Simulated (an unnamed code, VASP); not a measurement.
# One calculation of PbO2, two programs

File INCAR:

```
  PREC = Accurate
  ENCUT = 520
  EDIFF = 1E-6
  ISMEAR = 0
  SIGMA = 0.1
  LREAL = False
  LASPH = True
  NELM = 100
  ALGO = Fast
  ISIF = 2
  LWAVE = False
  LCHARG = True
  GGA = PE
  LELF = True
  LVHAR = True
  NBANDS = 20
```

KPOINTS

```
Automatic mesh
0
Gamma
  12 12 12
```

POSCAR

```
PbO2
1.0
   -0.0540398400      2.8410094884      2.8410094884
    2.7869696484      0.0000000000      2.7869696484
    2.7869696484      2.7869696484      0.0000000000
Pb O
1 2
Direct
    0.0000000000      0.0000000000      0.0000000000
    0.3088821232      0.2303726256      0.2303726256
    0.6911178768      0.7696273744      0.7696273744
```

Input for the unnamed code:

```yaml
crystal:
  lattice:
    - [-0.05403984, 2.8410094884, 2.8410094884]
    - [2.7869696484, 0.0, 2.7869696484]
    - [2.7869696484, 2.7869696484, 0.0]
  atoms:
    - { symbol: Pb, position: [0.0, 0.0, 0.0] }
    - { symbol: O, position: [0.3088821232, 0.2303726256, 0.2303726256] }
    - { symbol: O, position: [0.6911178768, 0.7696273744, 0.7696273744] }
basis:
  ecutwfc: 420
kpoints:
  mp_grid: { grid: [12, 12, 12] }
hamiltonian:
  xc: pbe
scf:
  occupations: { method: gaussian, width: 0.1 }
output:
  forces: true
  stress: true
  eigenvalues: true
  populations: true
```

Alike in both runs: task single point; functional PBE; k mesh 12 × 12 × 12; occupations gaussian, width 0.1 eV; no spin polarisation.

|  | VASP | unnamed code |
| --- | --- | --- |
| version | VASP 6.6.1 | unnamed code |
| potentials or method | VASP PAW PBE potentials, release 64 (Pb_d, O) | scalar-relativistic, plane waves, PAW |
| plane-wave cutoff (eV) | 520 | 420 |
| valence electrons in the cell | 26 | 26 |

|  | VASP | unnamed code | unnamed code less VASP |
| --- | --- | --- | --- |
| gap on the k mesh at the Fermi level (eV) | none | none | - |
| pressure (GPa) | -9.2 | -9.3 | -0.09 |
| largest component of the traceless stress (GPa) | 1.21 | 1.31 | +0.098 |
| rms of the force components (eV/Å) | 0.753 | 0.748 | -0.0047 |

Atom by atom the forces differ by 0.005 eV/Å (rms over components). A gap of «none» marks a metal or a gap that the smearing closes.

Caveats: forces of over 1 eV/Å show positions far from the minimum, so gaps and moduli don't describe the material at rest. The runs have no spin-orbit coupling, so splittings on Pb are missing.

How long it took:

|  | unnamed code | VASP |
| --- | --- | --- |
| wall time | 20 s | not given |
| run on | 1 thread | 1 core |
| processor | not recorded | Intel Xeon 6975P-C (Granite Rapids) |
| launch command | `dft run input.yaml --threads 1 --pin off --max-ram 1331MiB --backend cpu --events-out ev --progress --plain --runs-dir out` | `mpirun -np 1 vasp_std > vasp.out` |

Each run was timed once on a shared host, so it is rough. A time includes anything else that the run computed. The unnamed code was a development build.
